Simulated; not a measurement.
**Relaxation of K2Sn2O3**

The start is K2Sn2O3, a database entry, slightly rescaled. Where does it settle when we relax cell and atoms, and what is it like there?

Method: DFT, r2SCAN, no spin polarisation, plane waves, PAW.

## 1. Geometry

Symmetry: R-3m, No. 166, trigonal system. The conventional cell has a = 5.983 Å, b = 5.983 Å, c = 14.283 Å, α = 90.00°, β = 90.00°, γ = 120.00°. Around O (site symmetry 2/m) lie 2 Sn at 2.02 Å. Sn (site symmetry 3m) has 3 O at 2.02 Å as nearest neighbours. Around K (site symmetry -3m) lie 6 O at 2.94 Å. K (site symmetry -3m) is surrounded by 6 O at 2.99 Å.

Its coordinates follow in the input file.

It starts from an earlier solution of the starting cell (checkpoint.read).

## 2. The walk to rest

Input file input.yaml:

```yaml
crystal:
  lattice:
    - [2.99129177, 1.72702362, 4.76101395]
    - [-2.99129177, 1.72702362, 4.76101395]
    - [0.0, -3.45404724, 4.76101395]
  atoms:
    - { symbol: O, position: [0.0, 0.0, 0.5] }
    - { symbol: O, position: [0.5, 0.0, 0.0] }
    - { symbol: O, position: [0.0, 0.5, 0.0] }
    - { symbol: Sn, position: [0.24013, 0.24013, 0.24013] }
    - { symbol: Sn, position: [0.75987, 0.75987, 0.75987] }
    - { symbol: K, position: [0.0, 0.0, 0.0] }
    - { symbol: K, position: [0.5, 0.5, 0.5] }
  symmetry: { tolerance: 0.0003 }
kpoints:
  mp_grid: { grid: [5, 5, 5], shift: [0, 0, 0] }
magnetization:
  spin_polarized: false
scf:
  occupations: { method: fermi_dirac }
  lower_state_search: "off"
hamiltonian:
  pseudopotentials: { kind: paw }
  xc: r2scan
basis:
  ecutwfc: 500
  fft_grid_basis: typed
relax:
  max_steps: 40
  cell: { p_target: 0.0 }
  f_tol: 0.03
output:
  forces: true
  stress: true
  eigenvalues: true
  bader: true
  populations: true
  elf: true
  write_potential: true
  volumetric_format: npy
  dos:
    e_range: [-12, 8]
    de: 0.05
    projected: { site_lists: { K: [K], O: [O], Sn: [Sn] } }
  write_density: true
checkpoint:
  read: saved_state
```

Started as:

```bash
dft run input.yaml --threads 2 --pin off --max-ram 3584MiB --backend cpu --events-out ev --progress --plain --runs-dir out
```

Log (excerpt; [...] marks lines left out):

```text
Warning: crystal.lattice misses the space group found at crystal.symmetry.tolerance 3.0e-4 in a digit that the deck types, which is why this is a warning: making the lattice exact moves one of its numbers by a whole unit of that number's last typed decimal, or more. The operation that it [...]
Warning: RAYON_NUM_THREADS=2 ignored (pool sized by the plan → 2); use --threads N
[...]
Pseudopotentials: kind: paw
Pseudopotential: O, paw, valence charge 6, recommended cutoff 500 eV (meta_gga), O.paw
Pseudopotential: Sn, paw, valence charge 14, recommended cutoff 500 eV (meta_gga), Sn.paw
Pseudopotential: K, paw, valence charge 9, recommended cutoff 500 eV (meta_gga), K.paw
Functional definition: r2SCAN
[...]
Crystal: 7 atoms, lattice volume = 147.573 Å³
Basis set: ecut = 500 eV, 3737 PW (Γ), exchange–correlation on 180×180×180 points (64 copies of the dense FFT grid, shifted against one another)
Bands: 39, of which v1, the nominal top of the filled ones, is band 32 counted from 1 (31 counted from 0)
Symmetry: 12 space group operations
Space group: R-3m (ITA 166), of the structure as read, at distance tolerance 1.6e-3 Å
k-points: 19 of 125
[...]
SCF iter   1: F=-16871.264550 eV  HF=-16871.255552 eV  |F-HF|=9.00e-3  |Δ(HF+E_count)|=         —  Δρ=6.71e-4  dr2=2.16e-4  dr2_τ=9.45e-4  ethr=3.81e-7  ⟨swp⟩=3.3  Hψ=5637  notcnv=0
[...]
relax step   1: F+E_penalty+E_count = -16871.26498510 eV  Δ(F+E_penalty+E_count) = +0.000e0 eV  max|allowed force component| = 5.900e-1 eV/Å  Δτ_max = 0.0000 Å  P = +1.427 GPa  Ω = 147.573 Å³  (5 SCF iters, dr2 threshold 1.00e-7 eV, accepted)
[...]
relax step   2: F+E_penalty+E_count = -16871.28163637 eV  Δ(F+E_penalty+E_count) = -1.665e-2 eV  max|allowed force component| = 7.524e-2 eV/Å  Δτ_max = 0.0290 Å  P = +0.180 GPa  Ω = 147.887 Å³  energy of the carried Pulay correction = -6.631e-5 eV  (6 SCF iters, dr2 threshold 7.00e-7 eV, accepted)
[...]
SCF iter   2: F=-16871.283382 eV  HF=-16871.283417 eV  |F-HF|=3.52e-5  |Δ(HF+E_count)|=   4.09e-3  Δρ=3.93e-4  dr2=1.55e-4  dr2_τ=6.31e-6  ethr=7.49e-7  ⟨swp⟩=2.1  Hψ=1428  notcnv=0
```

## 3. The log goes on

The log, continued (excerpt; [...] marks lines left out):

```text
SCF iter   3: F=-16871.283480 eV  HF=-16871.283477 eV  |F-HF|=2.82e-6  |Δ(HF+E_count)|=   6.00e-5  Δρ=9.45e-5  dr2=1.07e-5  dr2_τ=1.19e-6  ethr=2.43e-7  ⟨swp⟩=3.0  Hψ=1324  notcnv=0
[...]
relax step   3: F+E_penalty+E_count = -16871.28348207 eV  Δ(F+E_penalty+E_count) = -1.846e-3 eV  max|allowed force component| = 3.106e-3 eV/Å  Δτ_max = 0.0077 Å  P = -0.000 GPa  Ω = 148.931 Å³  energy of the carried Pulay correction = -2.863e-4 eV  (6 SCF iters, dr2 threshold 3.54e-7 eV, accepted)
[...]
relax step   4: F+E_penalty+E_count = -16871.28374352 eV  Δ(F+E_penalty+E_count) = -2.614e-4 eV  max|allowed force component| = 2.993e-3 eV/Å  Δτ_max = 0.0000 Å  P = -0.001 GPa  Ω = 148.931 Å³  stress off target by 1.10e-2 GPa  SCF on the basis re-selected at this cell (its energy is not [...]
SCF converged after 5 iterations
Free energy (F): -16871.283744 eV
[...]
    - { symbol: Sn, position: [0.2416221337948511, 0.2416221337948511, 0.2416221337948511] }
    - { symbol: Sn, position: [0.7583778662051489, 0.7583778662051489, 0.7583778662051489] }
    - { symbol: K, position: [-1.0410288313700847e-19, -1.0410288313700829e-19, -1.041028831370082e-19] }
    - { symbol: K, position: [0.5000000000000001, 0.5000000000000001, 0.5000000000000001] }
--- Löwdin populations: 7 sites ---
  site symbol       q [e]
     0      O      6.9521
     1      O      6.9521
     2      O      6.9521
     3     Sn     13.1742
     4     Sn     13.1742
     5      K      8.2191
     6      K      8.2342
  spilling = 0.005343 (of n_electrons = 64.000000)
--- Bader charges: 7 sites ---
  site symbol  charge [e]  shift [e]
     0      O     -1.3834     0.0056
     1      O     -1.3834     0.0056
     2      O     -1.3834     0.0056
     3     Sn      1.2503     0.0084
     4     Sn      1.2503     0.0084
     5      K      0.8283     0.0000
     6      K      0.8211     0.0000
  estimated error of the sums over rays = 6.8e-4 e
```

Wall time 57 s (2 threads of an Arm CPU, shared host); peak memory 0.88 GiB.

Step by step:

```csv
step,energy from step 1 (eV/cell),largest force component (eV/Å),pressure (GPa),volume (Å³)
1,0.0000,0.5900,1.43,147.57
2,-0.0167,0.0752,0.18,147.89
3,-0.0185,0.0031,0.00,148.93
4,-0.0188,0.0030,0.00,148.93
```

Step 1 is the start. Step 4 repeats the geometry before on a plane-wave basis chosen anew for that cell, so the energy can jump there without any move; the table keeps such jumps.

| input's cell | before | after | change |
| --- | --- | --- | --- |
| a (Å) | 5.882 | 5.887 | +0.1 % |
| b (Å) | 5.882 | 5.887 | +0.1 % |
| c (Å) | 5.882 | 5.887 | +0.1 % |
| α (°) | 61.13 | 61.43 | +0.30° |
| β (°) | 61.13 | 61.43 | +0.30° |
| γ (°) | 61.13 | 61.43 | +0.30° |
| volume (Å³/atom) | 21.08 | 21.28 | +0.9 % |

The largest move, 0.02 Å, apart from the change of the cell, is shared by several atoms, Sn5 among them.

## 4. Total and projected density of states

Counts of states in windows (eV from the Fermi level; tetrahedra), total and projected:

```csv
from,to,total,O p,Sn s,Sn p
-5.0,-4.5,1.48,0.96,0.07,0.31
-4.5,-4.0,2.38,1.85,0.13,0.25
-4.0,-3.5,4.31,3.69,0.12,0.28
-3.5,-3.0,3.50,3.00,0.17,0.21
-3.0,-2.5,1.70,1.25,0.20,0.18
-2.5,-2.0,0.86,0.36,0.19,0.26
-2.0,-1.5,0.95,0.38,0.22,0.30
-1.5,-1.0,0.18,0.06,0.04,0.06
-1.0,-0.5,0.01,0.00,0.00,0.00
-0.5,0.0,0.00,0.00,0.00,0.00
0.0,0.5,0.00,0.00,0.00,0.00
0.5,1.0,0.02,0.00,0.00,0.02
1.0,1.5,0.72,0.07,0.00,0.45
1.5,2.0,1.50,0.18,0.03,0.88
2.0,2.5,1.15,0.15,0.05,0.66
2.5,3.0,1.06,0.11,0.08,0.58
```

On the mesh the valence top lies at -0.63 eV and the conduction bottom at 0.72 eV on this scale.

## 5. How the electrons are shared

By element, from the tables in the log (a charge is positive for electrons lost): Löwdin charges also hold the electrons that the projection spills.

```csv
element,atoms,Bader charge (e),Bader volume (Å³),Löwdin charge (e)
O,3,-1.38,17.1,-0.95
Sn,2,+1.25,28.4,+0.83
K,2,+0.82 to +0.83,20.4 to 20.5,+0.77 to +0.78
```

Löwdin charges rest on a small set of atomic orbitals that misses 0.5 % of the electrons, so they need not add up to the cell's charge and can differ from Bader's even in sign.

## 6. Maps of the fields

Maps in the plane spanned by b and c at height 0.000 along a (axes of the input's cell), one cell: b runs left to right (18 points from zero), c bottom to top (18 points), 61° apart. These are the smooth PAW fields, not the true ones near the nuclei.

Valence density. Ten steps from '0' (0.02 e/Å³) to '9' (7.58 e/Å³), finer at the low end (step k begins (100^(k/10) - 1)/99 of the way up):
```
887521247997421257
777520124676421125
455320012344321012
122210001223221111
110000000122222222
321000000112222344
642100000011223467
974210000001122479
996321100000112369
997422110000001247
676432211000000124
344322221100000012
122222222100000001
111112232210001222
421012344321002355
752112467642102577
875212479974212578
887411369996311478
```

ELF. Ten even steps from '0' (0.01) to '9' (0.88):
```
889920489779840299
999940058999840049
899840014677520002
024410001222210000
100000001211111244
740000002332112588
985100001343212799
798411210134312797
279622331013322697
779721343101211489
999721234310000158
788521123320000004
144211111210000000
000001222210001442
820002577641004899
994004899985004999
899204897798402998
589801797279710898
```

Atoms within 0.2 Å of the plane, in fractions of b and c: O at (0.00, 0.50), O at (0.50, 0.00), K at (1.00, 1.00).

Scans along the contacts give these minima of the density:

```csv
contact,length (Å),minimum at (fraction),density (e/Å³),ELF
O1–Sn4,2.039,0.50,0.665,0.21
```

```
fraction  O1–Sn4
     0.2    4.14
     0.3    1.91
     0.4   0.917
     0.5   0.665
     0.6    1.13
     0.7    3.14
     0.8    7.67
```

(Smooth valence density in e/Å³ at fractions of each contact.)

## 7. Summary of results

| quantity | value |
| --- | --- |
| moves | 2 |
| energy gained | 2.6 meV/atom |
| largest move | 0.02 Å (Sn) |
| space group (0.01 Å), before / after | R-3m / R-3m |
| cell | a = 5.887 Å, b = 5.887 Å, c = 5.887 Å, α = 61.43°, β = 61.43°, γ = 61.43° |
| volume | 21.28 Å³/atom (+0.9 %) |
| pressure at the end | 0.00 GPa |
| formation energy (elements from separate runs) | -1.58 eV/atom |
| gap (mesh) | 1.36 eV, direct |
| Bader charges | O -1.38, Sn +1.25, K +0.82 to +0.83 e |

**Reading.** The volume grew by 0.9 %, and the largest move of an atom is 0.02 Å apart from the change of the cell; the energy fell by 2.6 meV per atom. The run held to 12 symmetry operations, so a lower structure without them is not ruled out. There is a gap of 1.36 eV, direct at the points sampled; within 0.7 eV of the edges the states project mainly on Sn p (35 %), O p (32 %) and Sn s (27 %) below and Sn p (63 %) above. A semilocal functional usually gives too small a gap. Set against separate runs on the elements (O2 molecule, alpha-Sn (diamond), K bcc), it forms at -1.58 eV per atom, so it holds against falling apart into elements. By Bader's partition Sn gives up most (+1.25 e) and O takes most (-1.38 e).
